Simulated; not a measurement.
Input of a run:

The input input:

```
crystal:
  lattice:
    - [3.59735, -2.2073, 0.0]
    - [3.59735, 2.2073, 0.0]
    - [-0.0033627501, 0.0, 5.0702988849]
  atoms:
    - { symbol: Au, position: [0.0, 0.0, 0.0] }
    - { symbol: Te, position: [0.31065, 0.31065, 0.71167] }
    - { symbol: Te, position: [0.68935, 0.68935, 0.28833] }
hamiltonian:
  xc: r2scan50
  pseudopotentials: { kind: paw }
kpoints:
  mp_grid: { grid: [4, 4, 3] }
scf:
  occupations: { method: fermi_dirac, width: 0.05 }
output:
  forces: true
  stress: true
  eigenvalues: true
```

(1) What does it give for the pressure?

(2) Estimate the largest force.

Results:

(1) -3.5 GPa.

(2) 0.387 eV/Å.

Caveat: the k mesh is coarse (spacing up to 0.42 Å⁻¹), so the values aren't converged, least of all with exact exchange; the PAW data sets come from PBE, with cores solved anew for the run's functional, which leaves a small shift of forces and pressure; the thresholds are loose for stress.

Timing: the r2SCAN50 single point behind this (3 atoms in its input) needed 28 s on one NVIDIA H100 GPU, with 2 threads of AMD EPYC 7R13 (Zen 3). The host was shared, so the time is rough. The program was a development build.
